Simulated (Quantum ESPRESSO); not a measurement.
Here is a Quantum ESPRESSO 7.5 calculation.

File pw.in:

```
&CONTROL
  calculation = 'scf'
  prefix = 'pwscf'
  outdir = './tmp'
  pseudo_dir = './pseudo'
  tprnfor = .true.
  tstress = .true.
  disk_io = 'low'
/
&SYSTEM
  ibrav = 0
  nat = 2
  ntyp = 2
  ecutwfc = 75
  nbnd = 14
  input_dft = 'scan'
  occupations = 'smearing'
  smearing = 'fd'
  degauss = 0.00367493
  nosym = .true.
/
&ELECTRONS
  conv_thr = 1d-08
  electron_maxstep = 120
  mixing_beta = 0.5
/
ATOMIC_SPECIES
As    74.9216 As_ONCV_PBE-1.2.upf
Al    26.9815 Al_ONCV_PBE-1.2.upf
CELL_PARAMETERS angstrom
   0.0000000000    2.8304000000    2.8304000000
   2.8304000000    0.0000000000    2.8304000000
   2.8304000000    2.8304000000    0.0000000000
ATOMIC_POSITIONS crystal
As     0.7500000000    0.7500000000    0.7500000000
Al     0.0000000000    0.0000000000    0.0000000000
K_POINTS automatic
6 6 6 0 0 0
```

Contents of bands.in:

```
&CONTROL
  calculation = 'bands'
  prefix = 'pwscf'
  outdir = './tmp'
  pseudo_dir = './pseudo'
  disk_io = 'low'
  verbosity = 'high'
/
&SYSTEM
  ibrav = 0
  nat = 2
  ntyp = 2
  ecutwfc = 75
  nbnd = 14
  input_dft = 'scan'
  occupations = 'smearing'
  smearing = 'fd'
  degauss = 0.00367493
  nosym = .true.
/
&ELECTRONS
  conv_thr = 1d-08
  electron_maxstep = 120
  mixing_beta = 0.5
  diago_full_acc = .true.
  startingwfc = 'random'
/
ATOMIC_SPECIES
As    74.9216 As_ONCV_PBE-1.2.upf
Al    26.9815 Al_ONCV_PBE-1.2.upf
CELL_PARAMETERS angstrom
   0.0000000000    2.8304000000    2.8304000000
   2.8304000000    0.0000000000    2.8304000000
   2.8304000000    2.8304000000    0.0000000000
ATOMIC_POSITIONS crystal
As     0.7500000000    0.7500000000    0.7500000000
Al     0.0000000000    0.0000000000    0.0000000000
K_POINTS crystal
60
 0.0000000000  0.0000000000  0.0000000000 1
 0.0625000000  0.0000000000  0.0625000000 1
 0.1250000000  0.0000000000  0.1250000000 1
 0.1875000000  0.0000000000  0.1875000000 1
 0.2500000000  0.0000000000  0.2500000000 1
 0.3125000000  0.0000000000  0.3125000000 1
 0.3750000000  0.0000000000  0.3750000000 1
 0.4375000000  0.0000000000  0.4375000000 1
 0.5000000000  0.0000000000  0.5000000000 1
 0.5000000000  0.0625000000  0.5625000000 1
 0.5000000000  0.1250000000  0.6250000000 1
 0.5000000000  0.1875000000  0.6875000000 1
 0.5000000000  0.2500000000  0.7500000000 1
 0.4375000000  0.3125000000  0.7500000000 1
 0.3750000000  0.3750000000  0.7500000000 1
 0.3375000000  0.3375000000  0.6750000000 1
 0.3000000000  0.3000000000  0.6000000000 1
 0.2625000000  0.2625000000  0.5250000000 1
 0.2250000000  0.2250000000  0.4500000000 1
 0.1875000000  0.1875000000  0.3750000000 1
 0.1500000000  0.1500000000  0.3000000000 1
 0.1125000000  0.1125000000  0.2250000000 1
 0.0750000000  0.0750000000  0.1500000000 1
 0.0375000000  0.0375000000  0.0750000000 1
 0.0000000000  0.0000000000  0.0000000000 1
 0.0625000000  0.0625000000  0.0625000000 1
 0.1250000000  0.1250000000  0.1250000000 1
 0.1875000000  0.1875000000  0.1875000000 1
 0.2500000000  0.2500000000  0.2500000000 1
 0.3125000000  0.3125000000  0.3125000000 1
 0.3750000000  0.3750000000  0.3750000000 1
 0.4375000000  0.4375000000  0.4375000000 1
 0.5000000000  0.5000000000  0.5000000000 1
 0.5250000000  0.4500000000  0.5250000000 1
 0.5500000000  0.4000000000  0.5500000000 1
 0.5750000000  0.3500000000  0.5750000000 1
 0.6000000000  0.3000000000  0.6000000000 1
 0.6250000000  0.2500000000  0.6250000000 1
 0.5833333333  0.2500000000  0.6666666667 1
 0.5416666667  0.2500000000  0.7083333333 1
 0.5000000000  0.2500000000  0.7500000000 1
 0.5000000000  0.2857142857  0.7142857143 1
 0.5000000000  0.3214285714  0.6785714286 1
 0.5000000000  0.3571428571  0.6428571429 1
 0.5000000000  0.3928571429  0.6071428571 1
 0.5000000000  0.4285714286  0.5714285714 1
 0.5000000000  0.4642857143  0.5357142857 1
 0.5000000000  0.5000000000  0.5000000000 1
 0.4821428571  0.4821428571  0.5357142857 1
 0.4642857143  0.4642857143  0.5714285714 1
 0.4464285714  0.4464285714  0.6071428571 1
 0.4285714286  0.4285714286  0.6428571429 1
 0.4107142857  0.4107142857  0.6785714286 1
 0.3928571429  0.3928571429  0.7142857143 1
 0.3750000000  0.3750000000  0.7500000000 1
 0.6250000000  0.2500000000  0.6250000000 1
 0.5937500000  0.1875000000  0.5937500000 1
 0.5625000000  0.1250000000  0.5625000000 1
 0.5312500000  0.0625000000  0.5312500000 1
 0.5000000000  0.0000000000  0.5000000000 1
```

Potentials or basis: SG15 PBE 1.2.

Run with:

```console
$ OMP_NUM_THREADS=1 pw.x -in pw.in > pw.out
$ OMP_NUM_THREADS=1 pw.x -in bands.in > bands.out
```

**Question.** What does it give for the band gap on the k mesh?

**Answer.** 1.68 eV, indirect (least direct gap 2.53 eV).

**Question.** What does it give for the band gap along the path?

**Answer.** 1.68 eV, indirect (least direct gap 2.53 eV).

**Question.** Estimate the pressure.

**Answer.** 1.7 GPa.

Levels at the corners of the path, in eV from the valence-band top:
```
point  band 5  band 6  band 7  band 8  band 9  band 10  band 11  band 12  band 13
    Γ  -12.45    0.00    0.00    0.00    2.53     4.69     4.69     4.69     9.52
    X  -10.41   -5.58   -2.26   -2.26    1.68     2.63    11.14    11.14    12.61
    W  -10.38   -5.21   -3.30   -2.91    4.65     6.18     6.21     6.52    11.38
    K  -10.44   -5.30   -3.53   -1.87    2.54     5.40     8.78     9.01     9.41
    Γ  -12.45    0.00    0.00    0.00    2.53     4.69     4.69     4.69     9.52
    L  -10.98   -5.74   -0.86   -0.86    2.55     5.06     5.06     8.29    12.00
    U  -10.44   -5.30   -3.53   -1.87    2.54     5.40     8.78     9.01     9.41
    W  -10.38   -5.21   -3.30   -2.91    4.65     6.18     6.21     6.52    11.38
    L  -10.98   -5.74   -0.86   -0.86    2.55     5.06     5.06     8.29    12.00
    K  -10.44   -5.30   -3.53   -1.87    2.54     5.40     8.78     9.01     9.41
    U  -10.44   -5.30   -3.53   -1.87    2.54     5.40     8.78     9.01     9.41
    X  -10.41   -5.58   -2.26   -2.26    1.68     2.63    11.14    11.14    12.61
```

Caveat: the potentials were made for another functional, which shifts forces and pressure. SCAN opens gaps a little over a GGA but as a rule still falls short of measured ones.

Run time: the SCAN band structure behind this (2 atoms in its input) needed 7 min of wall time on one thread of Intel Xeon Platinum 8223CL (Skylake/Cascade Lake). The host was shared with other jobs.
